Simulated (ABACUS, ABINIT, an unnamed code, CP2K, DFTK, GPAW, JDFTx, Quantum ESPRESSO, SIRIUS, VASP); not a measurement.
**One calculation of MgB2, 11 ways**

```xyz
3
Lattice="3.0850 0.0000 0.0000 -1.5425 2.6717 0.0000 0.0000 0.0000 3.5230" Properties=species:S:1:pos:R:3 pbc="T T T"
Mg    0.0000    0.0000    0.0000
B     1.5425    0.8906    1.7615
B     0.0000    1.7811    1.7615
```

Alike in all runs: task single point; functional PBE; k mesh 10 × 10 × 8; occupations fermi-dirac, width 0.05 eV; no spin polarisation; no spin-orbit coupling. Pressure is positive in compression and, in plane waves, holds the error of the finite cutoff, which the unnamed code's Pulay term estimates and takes out.

```json
{"program and potentials": "JDFTx, PseudoDojo-SR-PBE-0.5-standard", "plane-wave cutoff (eV)": "1143", "notes": "5.33 valence electrons an atom on average", "pressure (GPa)": "-0.91"}
{"program and potentials": "VASP, PBE PAW files B, Mg, 520 eV", "plane-wave cutoff (eV)": "520", "notes": "2.67 valence electrons an atom on average", "pressure (GPa)": "-1.17"}
{"program and potentials": "GPAW, GPAW PAW data sets (gpaw-data 1.2.1)", "plane-wave cutoff (eV)": "800", "notes": "5.33 valence electrons an atom on average", "pressure (GPa)": "-1.17"}
{"program and potentials": "CP2K, POTENTIAL_UZH Mg GTH-PBE-q10, B GTH-PBE-q3; TZVP-MOLOPT-PBE-GTH basis", "plane-wave cutoff (eV)": "-", "notes": "atomic basis; 5.33 valence electrons an atom on average", "pressure (GPa)": "0.24"}
{"program and potentials": "ABINIT, JTH PAW PBE v2.0", "plane-wave cutoff (eV)": "517", "notes": "5.33 valence electrons an atom on average", "pressure (GPa)": "-1.25"}
{"program and potentials": "ABACUS, PseudoDojo NC SR 0.4.1 PBE standard, plane waves", "plane-wave cutoff (eV)": "1143", "notes": "5.33 valence electrons an atom on average", "pressure (GPa)": "-0.89"}
{"program and potentials": "unnamed code, unnamed-code PAW (earlier soft set)", "plane-wave cutoff (eV)": "420", "notes": "5.33 valence electrons an atom on average; Pulay term of +0.12 GPa included", "pressure (GPa)": "-0.92"}
{"program and potentials": "Quantum ESPRESSO, SSSP 1.3 efficiency PBE", "plane-wave cutoff (eV)": "748", "notes": "2.67 valence electrons an atom on average", "pressure (GPa)": "-1.41"}
{"program and potentials": "DFTK, PseudoDojo SR PBE 0.4.1 standard (PBE)", "plane-wave cutoff (eV)": "1143", "notes": "5.33 valence electrons an atom on average", "pressure (GPa)": "-0.92"}
{"program and potentials": "SIRIUS, PseudoDojo 0.4.1 PBE standard (scalar relativistic)", "plane-wave cutoff (eV)": "1152", "notes": "5.33 valence electrons an atom on average", "pressure (GPa)": "-0.92"}
{"program and potentials": "unnamed code, all-electron LAPW, scalar-relativistic", "plane-wave cutoff (eV)": "-", "notes": "-", "pressure (GPa)": "-0.95"}
```

The pressure spans -1.41 (Quantum ESPRESSO, SSSP 1.3 efficiency PBE) to 0.24 GPa (CP2K, POTENTIAL_UZH Mg GTH-PBE-q10, B GTH-PBE-q3; TZVP-MOLOPT-PBE-GTH basis), with all-electron results at -0.95. Rows in atomic bases carry the error of their basis and grid, which can be large.

Differences between rows come from potentials, basis sets and numerical settings, since the functional is the same but for its coding. Runs on potential files found faulty are left out.

Every run except CP2K puts the cell under slight tension, so PBE would favour a somewhat smaller volume than the one given. The norm-conserving PseudoDojo runs nearly coincide, from -0.89 to -0.92 GPa, and lie close to the all-electron value of -0.95 GPa, which suggests that the choice of code matters little once the potential is shared. Treating the Mg 2p shell as valence does not by itself account for the more negative values: GPAW includes it and VASP does not, yet both give -1.17 GPa.

MgB2 is stiff because strong covalent sp2 σ bonds hold the boron sheets together, while electrons donated by Mg fill boron π states and bind the layers. Pressures of this size therefore correspond to only a small change in volume, and even the change of sign in CP2K probably implies a modest shift in equilibrium lattice constants. Since the bonding is strongly anisotropic, a single pressure cannot show how the residual stress divides between the boron plane and the stacking axis.

Run times (inputs of 3 atoms): PBE single point in the unnamed code (2 runs), 1 to 3.5 s each on 1 to 2 threads. The times give a sense of scale. The hosts were shared, and the unnamed code was a development build. The version of Quantum ESPRESSO was 7.5.
